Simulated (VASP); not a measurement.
# SnS2 (Berndtite-2T) (P-3m1) in VASP: further runs

One crystal, SnS2 (Berndtite-2T), is run at these levels: HSE06; tasks: single point.

All numbers are computed with VASP 6.6.1; they aren't measurements. Logs are shortened: lines on timing, memory, paths and dates and some standing lists are left out, and cuts for length are marked.

### 1 The crystal as given

Symmetry: P-3m1, No. 164, trigonal system. Conventional cell: a = 3.639 Å, b = 3.639 Å, c = 5.868 Å, α = 90.00°, β = 90.00°, γ = 120.00°. Around Sn (site symmetry -3m) lie 6 S at 2.56 Å. Around S (site symmetry 3m) lie 3 Sn at 2.56 Å.

### 2 Single point, HSE06

The input, POSCAR:

```
SnS2
1.0
    3.6390000000      0.0000000000      0.0000000000
   -1.8195000000      3.1514664444      0.0000000000
    0.0000000000      0.0000000000      5.8680000000
Sn S
1 2
Direct
    0.0000000000      0.0000000000      0.0000000000
    0.6666666667      0.3333333333      0.7500000000
    0.3333333333      0.6666666667      0.2500000000
```

The input, INCAR.step1:

```
SYSTEM = SnS2
  ALGO = Normal
  EDIFF = 1E-5
  ENCUT = 340
  GGA = PE
  ISIF = 2
  ISMEAR = 0
  LASPH = .True.
  LCHARG = .False.
  LREAL = .False.
  LWAVE = .True.
  NBANDS = 21
  NELM = 100
  NKRED = 1
  PREC = Accurate
  SIGMA = 0.01
```

The input, INCAR.step2:

```
SYSTEM = SnS2
  ALGO = Normal
  EDIFF = 1E-6
  ENCUT = 340
  GGA = PE
  HFSCREEN = 0.2
  ISIF = 2
  ISMEAR = 0
  ISTART = 1
  LASPH = .True.
  LCHARG = .False.
  LHFCALC = .True.
  LREAL = .False.
  LWAVE = .False.
  NBANDS = 21
  NELM = 100
  NKRED = 1
  PREC = Accurate
  PRECFOCK = Fast
  SIGMA = 0.01
```

The input, KPOINTS:

```
k-points
0
Gamma
  6 6 3
  0 0 0
```

Potentials or basis: VASP PAW PBE potentials, release 64 (Sn_d, S).

Launch:

```sh
cat potpaw_PBE.64/Sn_d/POTCAR potpaw_PBE.64/S/POTCAR > POTCAR
cp INCAR.step1 INCAR
mpirun -np 1 vasp_std > vasp.out
cp INCAR.step2 INCAR
mpirun -np 1 vasp_std > vasp.out
```

OUTCAR:

```text
SYSTEM = SnS2
   EDIFF = 1E-6
   ENCUT = 340
   GGA = PE
   HFSCREEN = 0.2
   ISIF = 2
   ISMEAR = 0
   ISTART = 1
   LASPH = .True.
   LHFCALC = .True.
   LREAL = .False.
   NELM = 100
   NKRED = 1
   PREC = Accurate
   PRECFOCK = Fast

 Found     17 irreducible k-points:

 Following reciprocal coordinates:
            Coordinates               Weight
  0.000000  0.000000  0.000000      1.000000
  0.166667  0.000000  0.000000      6.000000
  0.333333  0.000000  0.000000      6.000000
  0.500000  0.000000  0.000000      3.000000
  0.166667  0.166667  0.000000      6.000000
  0.333333  0.166667  0.000000     12.000000
   k-points           NKPTS =     17   k-points in BZ     NKDIM =    108   number of bands    NBANDS=     21
   number of dos      NEDOS =    301   number of ions     NIONS =      3
   total plane-waves  NPLWV =  20736
   dimension x,y,z NGX =    24 NGY =   24 NGZ =   36
   dimension x,y,z NGXF=    48 NGYF=   48 NGZF=   72
   ions per type =               1   2
   NGX,Y,Z   is equivalent  to a cutoff of  10.96, 10.96, 10.20 a.u.
   NGXF,Y,Z  is equivalent  to a cutoff of  21.93, 21.93, 20.40 a.u.
 SYSTEM =  SnS2
   PREC   = accura    normal or accurate (medium, high low for compatibility)
   ISTART =      1    job   : 0-new  1-cont  2-samecut
   ICHARG =      0    charge: 1-file 2-atom 10-const
   ISPIN  =      1    spin polarized calculation?
   LNONCOLLINEAR =      F non collinear calculations
   LSORBIT =      F    spin-orbit coupling
   LASPH  =      T    aspherical Exc in radial PAW
   ENCUT  =  340.0 eV  24.99 Ry    5.00 a.u.   5.47  5.47  8.82*2*pi/ulx,y,z
   NELM   =    100;   NELMIN=  2; NELMDL=  0     # of ELM steps
   EDIFF  = 0.1E-05   stopping-criterion for ELM
   LREAL  =      F    real-space projection
   EDIFFG = 0.1E-04   stopping-criterion for IOM
   NSW    =      0    number of steps for IOM
   IBRION =     -1    ionic relax: 0-MD 1-quasi-New 2-CG
   NFREE  =      0    steps in history (QN), initial steepest desc. (CG)
   ISIF   =      2    stress and relaxation
   ISYM   =      3    0-nonsym 1-usesym 2-fastsym
   POTIM  = 0.5000    time-step for ionic-motion
   TEBEG  =    0.0;   TEEND  =   0.0 temperature during run
   PSTRESS=    0.0 pullay stress
   NELECT =      26.0000    total number of electrons
   NUPDOWN=      -1.0000    fix difference up-down
   EMIN   =  10.00;   EMAX   =-10.00  energy-range for DOS
   EFERMI =   0.00;   METHOD = LEGACY
   ISMEAR =     0;   SIGMA  =   0.01  broadening in eV -4-tet -1-fermi 0-gaus
   EFERMI_NEDOS =   21; number of points for ismear=-14 and -15
   IALGO  =     38    algorithm
   IMIX   =      1    mixing-type and parameters
     AMIX     =   0.40;   BMIX     =  1.00
     AMIX_MAG =   1.60;   BMIX_MAG =  1.00
  volume/ion in A,a.u.               =      22.43       151.38
  Fermi-wavevector in a.u.,A,eV,Ry     =   1.192352  2.253218 19.343434  1.421702
  Thomas-Fermi vector in A             =   2.328392
   LORBIT       =      0    0 simple, 1 ext, 2 COOP (PROOUT), +10 PAW based schemes
   GGA     = PE    functional components
   LHFCALC =     T    Hartree Fock is set to
   PRECFOCK=fast      Normal, Fast or Accurate (Low or Medium for compatibility)
   ENCUT4O =  -1.0   cutoff for four orbital integrals eV
   NKREDX  =     1    reduce k-point grid by
   NKREDY  =     1    reduce k-point grid by
   NKREDZ  =     1    reduce k-point grid by
   AEXX    =    0.2500 exact exchange contribution
   HFSCREEN=    0.2000 screening length (either q_TF or 0.3 A-1)
   HFSCREENC=   0.2000 screening length for correlation (either q_TF or 0.3 A-1)
   ENCUTFOCK=  -1.0 apply spherical cutoff to Coloumb kernel
   IVDW    =     0    specifies the selected vdW correction
   LEPSILON=     F    determine dielectric tensor
   LRPA    =     F    only Hartree local field effects (RPA)
 non-spin polarized calculation
 Gauss-broadening in eV      SIGMA  =   0.01
  energy-cutoff  :      340.00
  volume of cell :       67.30
 maximum number of plane-waves:       977
 NGX is ok and might be reduce to    24
  NGX = 14; NGY = 14; NGZ = 24

 number of electron      26.0000019 magnetization

 Free energy of the ion-electron system (eV)
  ---------------------------------------------------
  ext. energy  EPLUGINS =         0.00000000
  ---------------------------------------------------
  free energy    TOTEN  =       -16.21886526 eV

  energy without entropy =      -16.21886526  energy(sigma->0) =      -16.21886526

 E-fermi :   4.1774     XC(G=0):  -8.0050

 val. band max:        4.1335302297   @ k =   0.0000   0.0000   0.0000
 cond. band min:       6.4864213712   @ k =   0.5000   0.0000   0.3333
 fundamental gap:      2.3528911415
 Fermi energy:         4.1773561677

 k-point     1 :       0.0000    0.0000    0.0000
  band No.  band energies     occupation
      1     -18.7206      2.00000
      2     -18.7206      2.00000
      3     -18.6548      2.00000
      4     -18.6284      2.00000
      5     -18.6284      2.00000
      6     -11.0686      2.00000
[... 13 lines left out ...]
     20      14.9229      0.00000
     21      16.1632      0.00000

 k-point     2 :       0.1667    0.0000    0.0000
  band No.  band energies     occupation
      1     -18.7420      2.00000
      2     -18.7075      2.00000
      3     -18.6449      2.00000
      4     -18.6343      2.00000
      5     -18.6240      2.00000
      6     -10.7304      2.00000
[... 13 lines left out ...]
     20      15.2144      0.00000
     21      15.5510      0.00000

 k-point     3 :       0.3333    0.0000    0.0000
  band No.  band energies     occupation
      1     -18.7890      2.00000
      2     -18.6927      2.00000
      3     -18.6578      2.00000
      4     -18.6086      2.00000
      5     -18.6039      2.00000
      6      -9.8093      2.00000
[... 13 lines left out ...]
     20      15.8893      0.00000
     21      16.7215      0.00000

 k-point     4 :       0.5000    0.0000    0.0000
  band No.  band energies     occupation
      1     -18.8131      2.00000
      2     -18.6901      2.00000
      3     -18.6655      2.00000
      4     -18.5937      2.00000
      5     -18.5882      2.00000
      6      -8.9775      2.00000
[... 13 lines left out ...]
     20      16.5492      0.00000
     21      19.0472      0.00000

 k-point     5 :       0.1667    0.1667    0.0000
  band No.  band energies     occupation
      1     -18.7665      2.00000
      2     -18.7050      2.00000
      3     -18.6445      2.00000
      4     -18.6318      2.00000
      5     -18.6046      2.00000
      6     -10.0927      2.00000
[... 13 lines left out ...]
     20      16.2579      0.00000
     21      16.4357      0.00000

 k-point     6 :       0.3333    0.1667    0.0000
  band No.  band energies     occupation
      1     -18.7898      2.00000
      2     -18.7097      2.00000
      3     -18.6514      2.00000
      4     -18.6100      2.00000
      5     -18.5920      2.00000
      6      -9.0768      2.00000
[... 13 lines left out ...]
     20      16.0249      0.00000
     21      17.8779      0.00000

 [... further k-points ...]

------------------------ aborting loop because EDIFF is reached ----------------------------------------

  FORCE on cell =-STRESS in cart. coord.  units (eV):
  Direction    XX          YY          ZZ          XY          YZ          ZX
  --------------------------------------------------------------------------------------
  -------------------------------------------------------------------------------------
  Total        0.3434053      0.3434053      0.1586326      0.0000000     -0.0000000      0.0000000
  in kB        8.1758460      8.1758460      3.7767499      0.0000000     -0.0000000      0.0000000
  external PRESSURE =       6.7094806 kB  Pullay stress =       0.0000000 kB

 VOLUME and BASIS-vectors are now :
 -----------------------------------------------------------------------------
  energy-cutoff  :      340.00
  volume of cell :       67.30
      direct lattice vectors                 reciprocal lattice vectors
     3.639000000  0.000000000  0.000000000     0.274800769  0.158656298  0.000000000
    -1.819500000  3.151466444  0.000000000     0.000000000  0.317312596  0.000000000
     0.000000000  0.000000000  5.868000000     0.000000000  0.000000000  0.170415815

 POSITION                                       TOTAL-FORCE (eV/Angst)
 -----------------------------------------------------------------------------------
      0.00000      0.00000      0.00000        -0.000000      0.000000      0.000000
      1.81950      1.05049      4.40100         0.000000      0.000000      0.262568
     -0.00000      2.10098      1.46700         0.000000      0.000000     -0.262568
 -----------------------------------------------------------------------------------
    total drift:                               -0.000000     -0.000001     -0.000001

  FREE ENERGIE OF THE ION-ELECTRON SYSTEM (eV)
  ---------------------------------------------------
  free  energy   TOTEN  =       -16.2188652596 eV

  energy  without entropy=      -16.2188652596  energy(sigma->0) =      -16.21886526
```

Wall time 7.2 min (1 thread of Intel Xeon 6975P-C (Granite Rapids), shared host); peak memory 0.26 GiB.

These settings aren't checked as converged: the numbers below hold their error.

What came out:

- Free energy: -16.2189 eV
- Pressure: 0.7 GPa
- Largest force: 0.263 eV/Å
- Band gap on the k mesh: 2.35 eV, indirect (least direct gap 2.86 eV)

Caveat: the PAW data sets were made with another functional, which shifts forces and pressure a little; spin-orbit coupling is left out, which moves the levels of the heavy elements; an odd mesh through Γ misses points on the zone boundary, where band edges often lie; this functional lacks dispersion, which binds the layers, so the pressure and a relaxed spacing across them are unreliable.

### 3 Single point, HSE06

POSCAR is that of step 2.

INCAR.step1: that of step 2 with these lines changed.

```diff
@@ -3,3 +3,3 @@
   EDIFF = 1E-5
-  ENCUT = 340
+  ENCUT = 400
   GGA = PE
@@ -13,3 +13,3 @@
   NELM = 100
-  NKRED = 1
+  NKRED = 3
   PREC = Accurate
```

INCAR.step2: that of step 2 with these lines changed.

```diff
@@ -3,3 +3,3 @@
   EDIFF = 1E-6
-  ENCUT = 340
+  ENCUT = 400
   GGA = PE
@@ -16,3 +16,3 @@
   NELM = 100
-  NKRED = 1
+  NKRED = 3
   PREC = Accurate
```

KPOINTS is that of step 2.

Potentials or basis: VASP PAW PBE potentials, release 64 (Sn_d, S).

Launch:

```sh
cat potpaw_PBE.64/Sn_d/POTCAR potpaw_PBE.64/S/POTCAR > POTCAR
cp INCAR.step1 INCAR
mpirun -np 1 vasp_std > vasp.out
cp INCAR.step2 INCAR
mpirun -np 1 vasp_std > vasp.out
```

Run time: 36 s. Hardware: 1 thread of Intel Xeon 6975P-C (Granite Rapids), shared host; peak memory 0.27 GiB.

These settings aren't checked as converged: the numbers below hold their error.

What came out:

- Free energy: -16.6990 eV
- Pressure: -0.2 GPa
- Largest force: 0.142 eV/Å
- Band gap on the k mesh: 2.48 eV, indirect (least direct gap 3.24 eV)

Caveat: the PAW data sets were made with another functional, which shifts forces and pressure a little; spin-orbit coupling is left out, which moves the levels of the heavy elements; an odd mesh through Γ misses points on the zone boundary, where band edges often lie; this functional lacks dispersion, which binds the layers, so the pressure and a relaxed spacing across them are unreliable.

### 4 The reference run

An earlier run on the cell as given: functional PBEsol; potentials or basis VASP PAW PBE potentials, release 64 (Sn_d, S); cutoff 520 eV; k mesh 8 × 8 × 5; occupations fermi-dirac, width 0.05 eV; no spin polarisation.

- Pressure: 1.1 GPa
- Largest force: 0.099 eV/Å
- Band gap on the k mesh: 1.39 eV, indirect (least direct gap 1.87 eV)
